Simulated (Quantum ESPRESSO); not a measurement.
# AgAu (P-6m2) in Quantum ESPRESSO: settings compared, part 3 of 3

Quantum ESPRESSO 7.5. The steps go on from the part before.

### 6 Relaxation of cell and atoms, PBEsol+D4

run.py reads:

```python
import numpy as np
from ase.calculators.espresso import Espresso, EspressoProfile
from ase.io import read

atoms = read('POSCAR')

input_data = {
    'control': {'calculation': 'scf', 'prefix': 'pwscf', 'outdir': './tmp', 'tprnfor': True, 'tstress': True, 'disk_io': 'low'},
    'system': {'ecutwfc': 56.0, 'ecutrho': 448.0, 'nbnd': 22, 'occupations': 'smearing', 'smearing': 'fd', 'degauss': 0.00367493},
    'electrons': {'conv_thr': 4e-10, 'electron_maxstep': 120, 'mixing_beta': 0.5},
}
pseudopotentials = {'Ag': 'ag_pbesol_v1.4.uspp.F.UPF', 'Au': 'au_pbesol_v1.uspp.F.UPF'}
profile = EspressoProfile(command='mpirun -n 2 pw.x -nk 2', pseudo_dir='pseudo')
dft = Espresso(profile=profile, input_data=input_data, pseudopotentials=pseudopotentials, kpts=(10, 10, 6), koffset=(0, 0, 0))
from ase.calculators.mixing import SumCalculator
from dftd4.ase import DFTD4
d4 = DFTD4(method='pbesol')
atoms.calc = SumCalculator([dft, d4])

from ase.optimize import BFGS
from ase.filters import FrechetCellFilter
done = BFGS(FrechetCellFilter(atoms), trajectory='opt.traj').run(fmax=0.02, steps=30)
print('converged', done)
print('cell (A)', np.round(atoms.cell.cellpar(), 5))
print(f'energy {atoms.get_potential_energy():.8f} eV')
print('forces (eV/A)')
print(np.round(atoms.get_forces(), 6))
print('stress (eV/A^3, Voigt)')
print(np.round(atoms.get_stress(), 8))
print(f'Fermi level {dft.get_fermi_level():.4f} eV')
print(f'D4 part {d4.get_potential_energy(atoms):.8f} eV')
atoms.write('final.traj')
```

POSCAR reads:

```
AgAu
1.0
    2.9351665953      0.0000000000      0.0000000000
   -1.4675832977      2.5419288359      0.0000000000
    0.0000000000      0.0000000000      4.6969050500
Au Ag
1 1
Direct
    0.6666666667      0.3333333333      0.0000000000
    0.0000000000      0.0000000000      0.5000000000
```

Potentials or basis: GBRV 1.5 PBEsol.

Run with:

```bash
> OMP_NUM_THREADS=1 python run.py
```

Log:

```text
Step          Energy          fmax
BFGS:    0    -5583.209462        0.980446
BFGS:    1    -5583.239404        0.726591
BFGS:    2    -5583.266972        0.237653
BFGS:    3    -5583.268307        0.118102
BFGS:    4    -5583.268690        0.091231
BFGS:    5    -5583.269735        0.021305
BFGS:    6    -5583.269700        0.006101
converged True
cell (A) [  2.85491   2.85491   4.65922  90.       90.      120.     ]
energy -5583.26970011 eV
forces (eV/A)
[[ 0. -0.  0.]
 [-0.  0. -0.]]
stress (eV/A^3, Voigt)
[ 0.00037104  0.00037104  0.000353   -0.         -0.          0.        ]
Fermi level 17.0558 eV
D4 part -0.76574622 eV
```

espresso.pwi:

```text
&CONTROL
   calculation      = 'scf'
   tstress          = .true.
   tprnfor          = .true.
   outdir           = './tmp'
   prefix           = 'pwscf'
   disk_io          = 'low'
   pseudo_dir       = 'pseudo'
/
&SYSTEM
   nbnd             = 22
   ecutwfc          = 56.0
   ecutrho          = 448.0
   occupations      = 'smearing'
   degauss          = 0.00367493
   smearing         = 'fd'
   ntyp             = 2
   nat              = 2
   ibrav            = 0
/
&ELECTRONS
   electron_maxstep = 120
   conv_thr         = 4e-10
   mixing_beta      = 0.5
/
&IONS
/
&CELL
/
&FCP
/
&RISM
/
ATOMIC_SPECIES
Au 196.966569 au_pbesol_v1.uspp.F.UPF
Ag 107.8682 ag_pbesol_v1.4.uspp.F.UPF

K_POINTS automatic
10 10 6  0 0 0

CELL_PARAMETERS angstrom
2.85490685173073 -0.00000000318295 -0.00000000000000
-1.42745342867051 2.47242185747524 0.00000000000000
-0.00000000000000 0.00000000000000 4.65922374704214

ATOMIC_POSITIONS angstrom
Au 1.4274534251 0.8241406170 0.0000000000  
Ag -0.0000000000 0.0000000000 2.3296118735
```

espresso.pwo:

```text
This program is part of the open-source Quantum ESPRESSO suite
     for quantum simulation of materials; please cite
         "P. Giannozzi et al., J. Phys.:Condens. Matter 21 395502 (2009);
         "P. Giannozzi et al., J. Phys.:Condens. Matter 29 465901 (2017);
         "P. Giannozzi et al., J. Chem. Phys. 152 154105 (2020);
[... 593 lines left out ...]
   0.00000000   0.00022874   0.00000000            0.00       33.65        0.00
   0.00000000   0.00000000   0.00023976            0.00        0.00       35.27

=------------------------------------------------------------------------------=
   JOB DONE.
=------------------------------------------------------------------------------=
```

Wall time 2.1 min (2 MPI ranks of Arm Neoverse V2, shared host); peak memory 0.38 GiB.

Results:

```
Free energy                            : -5583.2702 eV
Relaxed volume                         : 16.44 Å³/atom
Relaxed cell                           : a = 2.855 Å, b = 2.855 Å, c = 4.659 Å, α = 90.00°, β = 90.00°, γ = 120.00°
Space group after relaxing (to 0.05 Å) : P-6m2 (No. 187)
Energy gained by relaxing              : 30.1 meV/atom
Ionic steps                            : 7
Pressure after relaxing                : -0.1 GPa
Band gap on the k mesh                 : none (metal or under the smearing width)
Dispersion energy per atom             : -0.383 eV
```

Step by step:
| step | energy change (eV) | largest force (eV/Å) | pressure (GPa) | volume (Å³) |
| --- | --- | --- | --- | --- |
| 1 | 0.0000 | 0.0000 | -8.33 | 35.04 |
| 2 | -0.0299 | 0.0000 | -6.11 | 34.37 |
| 3 | -0.0575 | 0.0000 | 1.11 | 32.66 |
| 4 | -0.0588 | 0.0000 | 0.03 | 32.87 |
| 5 | -0.0592 | 0.0000 | -0.09 | 32.90 |
| 6 | -0.0603 | 0.0000 | -0.20 | 32.92 |
| 7 | -0.0602 | 0.0000 | -0.06 | 32.89 |

Final structure:
```
CELL_PARAMETERS angstrom
2.85491 0.00000 0.00000
-1.42745 2.47242 0.00000
0.00000 0.00000 4.65922
ATOMIC_POSITIONS crystal
Au 0.66667 0.33333 0.00000
Ag 0.00000 0.00000 0.50000
```

Caveat: pairwise dispersion overbinds metals, which lowers pressure and volume.

### 7 The runs side by side

```tsv
level	ASE optimiser	rVV10 parameter b	dispersion computed by	gap on the mesh (eV)	pressure (GPa)	relaxed volume (Å³/atom)
PBEsol	BFGS	-	-	none	-0.1	16.83
PBEsol+D3	BFGS	-	-	none	-0.1	16.43
PBEsol+D3(BJ)	BFGS	-	-	none	-0.1	16.34
PBEsol+rVV10	FIRE	6.3	-	none	0.1	16.20
PBEsol+D4	BFGS	-	dftd4 4.3.1 through ASE	none	-0.1	16.44
```

Alike in all rows: task relaxation of cell and atoms; potentials or basis GBRV 1.5 PBEsol; no spin polarisation; cell relaxed; k mesh 10 × 10 × 6; cutoff (eV) 762; smearing fermi-dirac 0.05 eV.

Caveats: pairwise dispersion overbinds metals, which lowers pressure and volume (some runs); rVV10's parameter b was fitted to another functional (some runs).

Absolute energies hang on the potentials; compare differences alone.
